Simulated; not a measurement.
Crystal: NbRu.

```
Ru Nb
1.0
     3.18400    0.00000    0.00000
     0.00000    3.18400    0.00000
     0.00000    0.00000    3.18400
Ru Nb
1 1
Direct
  0.50000 0.50000 0.50000
  0.00000 0.00000 0.00000
```

Base run:

```yaml
Program: an electronic-structure code
Functional: r2SCAN
Potentials_or_basis: built-in PAW
Cutoff: 500 eV
Density_cutoff: 2000 eV
k_mesh: 8 × 8 × 8
Occupations: fermi-dirac, width 0.05 eV
Spin: no spin polarisation
```

Its results: band gap on the k mesh none (metal or under the smearing width); pressure -5.2 GPa.

Question: The run is repeated on the same cell with these changes: functional from r2SCAN to BLYP; cutoff from 500 eV to 420 eV; density cutoff from 2000 eV to 1680 eV. What comes out?

Answer: Band gap on the k mesh none (metal or under the smearing width); pressure 7.1 GPa.

Caveats: the PAW data sets come from PBE, with cores solved anew for the run's functional, which leaves a small shift of forces and pressure; the potentials were made for another functional, which shifts forces and pressure (some runs).

Not every run made on this cell is shown here.

Wall times with 2 atoms in the input: BLYP band structure, 1.8 s; r2SCAN band structure, 4 s. They ran on 2 threads of Arm Neoverse V1. This isn't a like-for-like benchmark. The hosts were shared with other jobs. The program was a development build.
